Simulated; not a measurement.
# SiO2: a short molecular-dynamics run

A trajectory of SiO2, a database structure with 12 atoms that was not relaxed first: 40 steps of 3 fs under a Langevin thermostat and barostat at 600 K and 0 GPa.

Program: an electronic-structure code. Level of theory: DFT PBE, plane waves, PAW, scalar-relativistic, no spin polarisation. These are calculated values, not measurements.

## Step 1: The system as given

The cell holds 12 atoms (O8Si4): a = 5.520 Å, b = 5.390 Å, c = 5.882 Å, α = 77.98°, β = 82.24°, γ = 54.58°.

Structure file:

```cif
data_structure
_symmetry_space_group_name_H-M 'P 1'
_symmetry_Int_Tables_number 1
_cell_length_a 5.5200
_cell_length_b 5.3896
_cell_length_c 5.8821
_cell_angle_alpha 77.981
_cell_angle_beta 82.235
_cell_angle_gamma 54.577
_cell_volume 139.46
loop_
_atom_site_label
_atom_site_type_symbol
_atom_site_fract_x
_atom_site_fract_y
_atom_site_fract_z
_atom_site_occupancy
Si1 Si 0.63119 0.15529 0.92211 1
Si2 Si 0.74028 0.53694 0.09612 1
Si3 Si 0.07709 0.98438 0.51099 1
Si4 Si 0.67431 0.80691 0.61642 1
O1 O 0.62734 0.88862 0.11558 1
O2 O 0.93048 0.81599 0.44260 1
O3 O 0.95278 0.06157 0.78337 1
O4 O 0.44530 0.75325 0.51403 1
O5 O 0.97640 0.28860 0.30715 1
O6 O 0.46678 0.14977 0.71234 1
O7 O 0.87702 0.52473 0.83219 1
O8 O 0.49365 0.46743 0.04826 1
```

## Step 2: The run

input.yaml

```yaml
crystal:
  lattice:
    - [5.52004238, 0.0, 0.0]
    - [3.12389947, 4.39195491, 0.0]
    - [0.79470789, 0.9378351, 5.75225577]
  atoms:
    - { symbol: Si, position: [0.63119, 0.15529, 0.92211] }
    - { symbol: Si, position: [0.74028, 0.53694, 0.09612] }
    - { symbol: Si, position: [0.07709, 0.98438, 0.51099] }
    - { symbol: Si, position: [0.67431, 0.80691, 0.61642] }
    - { symbol: O, position: [0.62734, 0.88862, 0.11558] }
    - { symbol: O, position: [0.93048, 0.81599, 0.4426] }
    - { symbol: O, position: [0.95278, 0.06157, 0.78337] }
    - { symbol: O, position: [0.4453, 0.75325, 0.51403] }
    - { symbol: O, position: [0.9764, 0.2886, 0.30715] }
    - { symbol: O, position: [0.46678, 0.14977, 0.71234] }
    - { symbol: O, position: [0.87702, 0.52473, 0.83219] }
    - { symbol: O, position: [0.49365, 0.46743, 0.04826] }
kpoints:
  mp_grid: { grid: [3, 3, 3] }
magnetization:
  spin_polarized: false
scf:
  occupations: { method: fermi_dirac, width: 0.1 }
hamiltonian:
  pseudopotentials: { kind: paw }
  xc: pbe
basis:
  ecutwfc: 420
md:
  timestep: 3.0
  n_steps: 40
  ensemble: npt_langevin
  temperature: 600.0
  initial_velocities: maxwell_boltzmann
  seed: 882205
  pressure: 0.0
```

Command:

```bash
$ dft run input.yaml --threads 2 --pin off --max-ram 2560MiB --backend cpu --events-out ev --progress --plain --runs-dir out
```

Q: Predict the outcome of this session. Wanted: temperature, first and last step; temperature, second half; potential energy, second half; largest change of the conserved energy; volume, first and last step; mean square displacement, second half.

**Answer**, as computed:

```
                              quantity                          value
                                length               40 steps of 3 fs
      temperature, first and last step                  550 and 598 K
              temperature, second half  mean 531 K, from 364 to 681 K
         potential energy, second half    +24 meV/atom from the start
largest change of the conserved energy                  1.41 meV/atom
           volume, first and last step        11.62 and 12.30 Å³/atom
 mean square displacement, second half           O 0.040, Si 0.018 Å²
```

Against a set 600 K the second half averages 531 K with a spread of 86 K (in equilibrium 12 atoms would scatter by about 141 K, over a far longer run). The conserved energy strays from its start by at most 1.41 meV/atom, 2.2 % of the mean kinetic energy, fair for a step of 3 fs. No atom gets farther than 0.45 Å from its start, with the drift of the whole removed, against a typical distance of 1.6 Å between sites at the start. The volume changes by +5.8 % from first to last step, and is still moving at the end, so it is no equilibrium value. 120 fs on 12 atoms is far too short and small for converged averages. The k-mesh is coarse.

Timing: the run behind this (12 atoms in its input) needed 2 min (wall time) on 2 threads of Arm Neoverse V2. The host was shared, and the program was a development build.
